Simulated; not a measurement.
## How much do the gradients of ThF4 depend on the method?

Cell: an entry of the Crystallography Open Database (COD) whose atoms were relaxed with PBE, the cell held.

```cif
data_ThF4
_symmetry_space_group_name_H-M 'C2/c'
_symmetry_Int_Tables_number 15
_cell_length_a 13.0490
_cell_length_b 11.1200
_cell_length_c 8.5380
_cell_angle_alpha 90.000
_cell_angle_beta 126.310
_cell_angle_gamma 90.000
loop_
_atom_site_label
_atom_site_type_symbol
_atom_site_symmetry_multiplicity
_atom_site_Wyckoff_symbol
_atom_site_fract_x
_atom_site_fract_y
_atom_site_fract_z
Th1 Th 4 e 0.5000 0.2861 0.7500
Th3 Th 8 f 0.7052 0.9282 0.8325
F7 F 4 c 0.2500 0.7500 0.5000
F9 F 8 f 0.6232 0.3471 0.6502
F13 F 8 f 0.8803 0.9458 0.5441
F17 F 4 e 0.5000 0.8966 0.7500
F19 F 8 f 0.6181 0.1200 0.7812
F23 F 8 f 0.3907 0.2057 0.4299
F27 F 8 f 0.7124 0.0297 0.6055
```

One atom of each set is listed; the run and its k-mesh use a cell of 30 atoms with edges of 8.57, 8.57, 8.54 Å.

First run. The numbers come from a DFT calculation (PBE, plane waves and PAW, scalar-relativistic, 420 eV cutoff, Γ-centred 3×3×4 k-points, Fermi–Dirac smearing 0.02 eV).

| site | V_zz (10²¹ V/m²) | η |
| --- | --- | --- |
| Th1 | 37.0 | 0.20 |
| Th3 | 35.3 | 0.37 |
| F7 | 5.31 | 0.47 |
| F9 | 5.59 | 0.27 |
| F13 | 5.68 | 0.25 |
| F17 | 5.72 | 0.08 |
| F19 | 5.92 | 0.41 |
| F23 | 5.79 | 0.16 |
| F27 | 5.66 | 0.37 |

Second run. The same atoms and settings, except that the functional is r2SCAN and the cutoff is 500 eV.

(1) Given the first result, estimate the second.

Answers

(1) 

```
site  V_zz     η  change of V_zz
 Th1  38.1  0.20           +1.16
 Th3  36.3  0.36           +1.07
  F7  5.02  0.52           -0.29
  F9  5.33  0.29           -0.26
 F13  5.40  0.27           -0.28
 F17  5.41  0.08           -0.31
 F19  5.62  0.46           -0.30
 F23  5.49  0.18           -0.30
 F27  5.39  0.41           -0.27
```

The largest change of V_zz is on Th1, from 37.0 to 38.1. In per cent, |V_zz| changes by +3 on Th, -6 to -5 on F (all sites that start above 0.5).

Spin–orbit coupling is left out, which shifts gradients on Th by tens of per cent.

Time and hardware: of two timed runs behind this (inputs of 30 atoms), the shorter took 98 s of wall time and the longer 2.3 min, on one thread of Intel Xeon 6975P-C (Granite Rapids). Launch command: `dft run input.yaml --threads 1 --pin off --max-ram 3072MiB --backend cpu --events-out ev --progress --plain --runs-dir out`. The hosts were shared, so the times are rough. The program was a development build.
